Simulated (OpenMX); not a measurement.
CuPd (Skaergaardite):

```
Pd Cu
1.0
     2.98800    0.00000    0.00000
     0.00000    2.98800    0.00000
     0.00000    0.00000    2.98800
Pd Cu
1 1
Direct
  0.50000 0.50000 0.50000
  0.00000 0.00000 0.00000
```

- Program: OpenMX 3.8.5
- Task: single point
- Functional: PBE
- Potentials or basis: OpenMX 2013 PBE set, Pd7.0-s3p2d2, Cu6.0H-s3p2d2, grid cutoff 500 Ry
- k mesh: 9 × 9 × 9
- Occupations: fermi-dirac, width 0.05 eV
- Spin: no spin polarisation

On this cell: pressure 8.3 GPa; largest force zero by symmetry; band gap on the k mesh none (metal or under the smearing width).

The same run follows on a disturbed copy (atoms moved at random, drawn with an rms of 0.05 Å):

```
Pd Cu
1.0
     2.98800    0.00000    0.00000
     0.00000    2.98800    0.00000
     0.00000    0.00000    2.98800
Pd Cu
1 1
Cartesian
  1.4926 1.4621 1.5148
  -0.0417 -0.0369 -0.0162
```

What does the disturbed cell give?

The energy (extrapolated to zero smearing) moves by +4.4 meV/atom; pressure 8.2 GPa; largest force 0.388 eV/Å; band gap on the k mesh none (metal or under the smearing width).

Forces on the atoms (eV/Å):
```
Pd  -0.282 -0.038 -0.262
Cu   0.307  0.038  0.234
```

The forces don't sum to zero, so they hold noise of the program's grid.

Caveats: the basis of atomic orbitals isn't converged, which shifts pressures, moduli and gaps.

Cost: of two timed runs behind this (PBE single point; inputs of 2 atoms), the shorter needed 2.6 min of wall time and the longer 2.7 min, on one thread of AMD EPYC 7R32 (Zen 2). Launch command: `openmx CuPd.dat -nt 1 > CuPd.std`. The hosts were shared with other jobs.
